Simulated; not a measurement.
# Ideal shear of a crystal plane in Al

Level of theory: DFT PBE+D3(BJ), scalar-relativistic, plane waves, PAW. Cutoff 420 eV, Γ-centred 15×21×6 k-points, Gaussian smearing of 0.15 eV. No spin polarisation. Energies are free energies at this smearing, counted from the undisturbed cell; pressure is positive in compression.

Zero of the scan (relaxed at this level):

```yaml
crystal:
  lattice:
    - [3.98273, 0.00000, 0.00000]
    - [0.00000, 1.99136, -1.99136]
    - [0.00000, 7.96545, 7.96545]
  atoms:
    - { symbol: Al, position: [0.00000, 0.00000, 0.93750] }
    - { symbol: Al, position: [0.50000, 0.50000, 0.06250] }
    - { symbol: Al, position: [0.00000, 0.00000, 0.18750] }
    - { symbol: Al, position: [0.50000, 0.50000, 0.31250] }
    - { symbol: Al, position: [0.00000, 0.00000, 0.43750] }
    - { symbol: Al, position: [0.50000, 0.50000, 0.56250] }
    - { symbol: Al, position: [0.00000, 0.00000, 0.68750] }
    - { symbol: Al, position: [0.50000, 0.50000, 0.81250] }
```

The cut lies on the cell's a–b face, a (0 1 1) plane (indices in the standard cell, whose axes needn't be the Cartesian ones shown) of area 11.22 Å², between layers 1.41 Å apart. Vector c is tilted by f times 0·a + 1·b (length 2.816 Å) with the atoms' Cartesian places fixed: one unrelaxed fault a cell. The traction is dγ/du, the slope of γ against the slip u in Å. Some rows repeat others by symmetry and weren't run.

```
     f  γ (mJ/m²) traction (GPa)
0.0000          0             0.0
0.1000         75             5.3
0.2000        283             9.0
0.3000        549             9.2
0.4000        768             5.8
0.5000        853             0.0
0.6000        768            -5.8
0.7000        549            -9.2
0.8000        283            -9.0
0.9000         75            -5.3
```

Task: Read off the first barrier and the stress needed to climb it, and compare with Frenkel's sinusoid.

Result: The first sampled maximum lies at f = 0.500, a slip of 1.41 Å, with γ ≈ 853 mJ/m², which stands in for the unstable fault energy γ_us, and the steepest sampled slope before it is 9.2 GPa. A sinusoid γ = γ_us sin²(πu/λ) with its maximum there has λ = 2.82 Å and a largest slope πγ_us/λ = 9.5 GPa (1 mJ/m² per Å = 0.01 GPa).

Task: Is there a metastable fault on this line?

Result: Apart from points where γ returns to about zero, no local minimum shows among the samples, so at this sampling the line offers no fault for a dislocation to split on; a fault can still lie off the line.

The cut is rigid; relaxing the faces lowers these energies and usually the stresses.

In a metal these slopes depend on the k mesh and the smearing.

Cost: 6 runs of about 3.3 core-minutes in all, on Intel Xeon 6975P-C (Granite Rapids) (shared hosts).